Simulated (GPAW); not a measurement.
Runs of GPAW 26.7.0 on MoSe2. The structure is hexagonal, space group P6_3/mmc (No. 194). The conventional cell has a = 3.288 Å, b = 3.288 Å, c = 12.900 Å, α = 90.00°, β = 90.00°, γ = 120.00°. Around Mo (site symmetry -6m2) lie 6 Se at 2.49 Å. Around Se (site symmetry 3m) lie 3 Mo at 2.49 Å. 

```csv
task,level,potentials or basis,spin,cell,cutoff (eV),optimizer,fmax,max steps,target pressure,band path,gap on the mesh (eV),pressure (GPa),largest force (eV/Å)
relaxation of cell and atoms,revPBE+D3,"the program's PAW data sets (release 1.2.1) made for this functional, pw",off,relaxed to 10 GPa,600,BFGS,0.02 eV/Å,100,10 GPa,-,0.34,10.0,-
band structure,AM05,"PAW data sets generated in the run's folder for this functional, pw","SOC, no magnetisation",as given,600,-,-,-,-,"GMKGALHA,LM,KH",0.84,(b),0.67
relaxation of cell and atoms,BLYP+D3,"PAW data sets generated in the run's folder for this functional, pw",off,relaxed to -1 GPa,600,LBFGS,0.02 eV/Å,60,-1 GPa,-,0.91,-0.9,0.01
single point,TB-mBJ,"GPAW PAW data sets for LDA (gpaw-data 1.2.1), pw",off,as given,600,-,-,-,-,-,0.98,-,-
band structure,MS2,"GPAW PAW data sets (gpaw-data 1.2.1), pw","SOC, no magnetisation",as given,600,-,-,-,-,"GMKGALHA,LM,KH",(a),4.7,0.81
```

Alike in all rows: k mesh 6 × 6 × 2; smearing fermi-dirac 0.05 eV; the mesh is coarse, so values aren't converged.

Estimate the missing entries.

(a) 0.90; (b) 2.8.

Caveats: the cell's inner coordinates are idealised or old, which leaves forces on the atoms (some runs); the real-space grid changes only in steps as the cell moves (some runs); spin-orbit coupling was added after a scalar SCF, so levels and gaps hold it while energy, forces, pressure and moments don't (some runs); this program's spin-orbit splittings come out too wide for heavy elements (some runs); the PAW data sets were made with another functional, which shifts forces and pressure a little (some runs); this functional lacks dispersion, which binds the layers, so the pressure and a relaxed spacing across them are unreliable (some runs); a model potential gives levels but no total energy (some runs).

A k mesh can miss the band edges, and rows without SOC leave out spin-orbit coupling on Mo, Se.

Wall times with 6 atoms in the input: AM05 band structure, 4 min; TB-mBJ single point, 6.4 min; revPBE+D3 cell relaxation, 11 min; BLYP+D3 cell relaxation, 11 min; MS2 band structure, 12 min. They ran on one thread of Arm Neoverse V1. The times give a sense of scale, and aren't a controlled comparison. The hosts were shared with other jobs, which can slow a run.
